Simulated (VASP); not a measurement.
Runs of VASP 6.6.1 on LaTe. The structure is cubic, space group Fm-3m (No. 225). Conventional cell: a = 6.436 Å, b = 6.436 Å, c = 6.436 Å, α = 90.00°, β = 90.00°, γ = 90.00°. Around La (site symmetry m-3m) lie 6 Te at 3.22 Å. Te (site symmetry m-3m) has 6 La at 3.22 Å as nearest neighbours. 

```csv
level,gap on the mesh (eV),pressure (GPa),relaxed volume (Å³/atom)
revPBE+D3,none,0.0,(b)
RPBE+D3(BJ),none,0.1,25.95
PBEsol+D4,none,0.0,32.00
PBEsol+D3(BJ),none,0.0,31.35
revPBE+D3(BJ),none,0.0,(c)
RPBE+D3,none,0.0,33.68
revPBE+D4,none,0.0,(a)
PBEsol+rVV10,none,0.0,32.46
```

Alike in all rows: task relaxation of cell and atoms; potentials or basis VASP PAW PBE potentials, release 64 (La, Te); no spin polarisation; cell relaxed; k mesh 7 × 7 × 7; cutoff (eV) 600; smearing fermi-dirac 0.05 eV.

Problem. Fill in the values left out.

Solution. (a) 32.88; (b) 33.26; (c) 32.31.

Caveats: the PAW data sets were made with another functional, which shifts forces and pressure a little; pairwise dispersion overbinds metals, which lowers pressure and volume; the volume moved by over 15 % at a fixed basis, so the end points are rough (some runs); the volume moved by -22 % from the deposited cell, more than functionals usually miss (some runs).

A k mesh can miss the band edges, and the runs leave out spin-orbit coupling on La, Te.

A gap of «none» marks a metal or a gap under the smearing width.

Runs at the PBE level aren't shown here.

Cost: 8 timed runs behind this (inputs of 2 atoms) needed 41 s to 5.4 min of wall time each (median 52 s), on one MPI rank of AMD EPYC 7R43 (Zen 3) or AMD EPYC 9R45 (Zen 5). Among them: RPBE+D3 cell relaxation, 41 s; revPBE+D3 cell relaxation, 41 s; revPBE+D4 cell relaxation, 46 s; PBEsol+D4 cell relaxation, 53 s; RPBE+D3(BJ) cell relaxation, 5.3 min; PBEsol+D3(BJ) cell relaxation, 5.4 min. This isn't a like-for-like benchmark. The hosts were shared, so the times are rough.
